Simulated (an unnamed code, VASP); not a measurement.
# GaSb in VASP and in the unnamed code

```
CELL_PARAMETERS angstrom
4.25262 0.00000 0.00000
-2.12631 3.68288 0.00000
0.00000 0.00000 6.97992
ATOMIC_POSITIONS crystal
Ga 0.33333 0.66667 0.00005
Ga 0.66667 0.33333 0.50005
Sb 0.33333 0.66667 0.37495
Sb 0.66667 0.33333 0.87495
```

Alike in both runs: task single point; functional PBE; k mesh 6 × 6 × 4; occupations gaussian, width 0.1 eV; no spin polarisation.

|  | VASP | unnamed code |
| --- | --- | --- |
| version | VASP 6.6.1 | unnamed code |
| potentials or method | VASP PAW PBE potentials, release 64 (Ga_d, Sb) | scalar-relativistic, plane waves, PAW |
| plane-wave cutoff (eV) | 520 | 420 |
| valence electrons in the cell | 36 | 56 |

VASP gave:

```
gap on the k mesh at the Fermi level (eV)       : 0.16
least direct gap on the mesh (eV)               : 0.16
pressure (GPa)                                  : 5.2
largest component of the traceless stress (GPa) : 0.10
rms of the force components (eV/Å)              : 0.019
```

Problem. What did the unnamed code give for the same quantities?

Solution. gap on the k mesh at the Fermi level (eV): 0.17; least direct gap on the mesh (eV): 0.17; pressure (GPa): 5.1; largest component of the traceless stress (GPa): 0.11; rms of the force components (eV/Å): 0.019.

Atom by atom the forces differ by 0.001 eV/Å (rms over components). The two sets of potentials don't hold the same shells in valence.

Caveats: spin-orbit coupling is left out, which moves the levels of the heavy elements. A k mesh can miss the band edges.

Run times:

- unnamed code: 3.2 s of wall time on 1 thread of an Intel Xeon 6975P-C (Granite Rapids), started by `dft run input.yaml --threads 1 --pin off --max-ram 2560MiB --backend cpu --events-out ev --progress --plain --runs-dir out`.

Each time is that of a single run on a host shared with other jobs, which can slow it. A time includes anything else that the run computed. The unnamed code was a development build.
